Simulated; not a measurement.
All numbers below come from DFT PBE, scalar-relativistic, plane waves, PAW. Settings: cutoff 420 eV, Γ-centred meshes spaced at most about 0.3 Å⁻¹, and about 0.25 Å⁻¹ or finer for metals (2π included), Gaussian smearing. Spin is collinear in cells that carry moments; the others ran without spin or lost their moments.

Each guess is relaxed in cell and atoms at zero pressure, on a coarse mesh first where it starts far from rest and then on a converged one. The steps can't lower the symmetry of the start, but it can rise. Energies are static (0 K, no zero-point motion).

Two unrelaxed guesses for TiMn2:

A. (collinear spin from parallel moments)

Space group P4/mmm (No. 123). a = 3.598 Å, b = 3.598 Å, c = 6.401 Å, α = 90.00°, β = 90.00°, γ = 90.00°
```csv
atom,site,symmetry,x,y,z
Ti,2h,4mm,0.5000,0.5000,0.2701
Mn,1a,4/mmm,0.0000,0.0000,0.0000
Mn,1c,4/mmm,0.5000,0.5000,0.0000
Mn,2e,mmm.,0.5000,0.0000,0.5000
```

B. (collinear spin from parallel moments)

Space group I4_1/amd:1 (No. 141). a = 6.984 Å, b = 6.984 Å, c = 3.913 Å, α = 90.00°, β = 90.00°, γ = 90.00°
```csv
atom,site,symmetry,x,y,z
Ti,4a,-4m2,0.0000,0.5000,0.2500
Mn,8c,.2/m.,0.0000,0.7500,0.1250
```

Task: Do they relax into the same structure? If not, which is lower?

Result: No. A ends lower, by 0.63 eV/atom. A: P4/mmm at 13.8 Å³/atom → P4/mmm at 14.5 Å³/atom; B: I4_1/amd at 15.9 Å³/atom → I4_1/amd at 19.6 Å³/atom. Counting all near atoms (those within 1.25 times the shortest distance at each site; a plus sign parts nearer from farther groups; a slash parts the counts of unlike sites), the end of A has Ti 1+4, Mn 4/6/4+4 and the end of B has Ti 4+2, Mn 2+2. End of A. Conventional cell: a = 3.122 Å, c = 8.907 Å. Ti is surrounded by 1 Mn at 2.31 Å, 4 Mn at 2.66 Å, 4 Ti at 3.12 Å and 4 Mn at 3.19 Å; Mn on a site of symmetry 4/mmm is surrounded by 4 Mn at 2.21 Å, 4 Mn at 3.12 Å and 8 Ti at 3.19 Å; Mn on a second site of symmetry 4/mmm has 4 Mn at 2.21 Å and 2 Ti at 2.31 Å; 1 more site not described. End of B. Conventional cell: a = 9.398 Å, c = 2.661 Å. Mn is surrounded by 2 Ti at 2.37 Å and 2 Mn at 2.66 Å; Ti is surrounded by 4 Mn at 2.37 Å and 2 Ti at 2.66 Å.

Ends held by symmetry can be saddle points. Neither end is the lowest form computed: that has the hexagonal Laves (C14) type, space group P6_3/mmc (No. 194), is reached from a cell as deposited in COD and lies 0.78 eV/atom below the better end. Even the lowest of the cells shown lies +0.52 eV/atom against the elements. Another magnetic order may lie lower. Some structure types and database cells were kept out of the candidates from the start, so a known form may be missing.
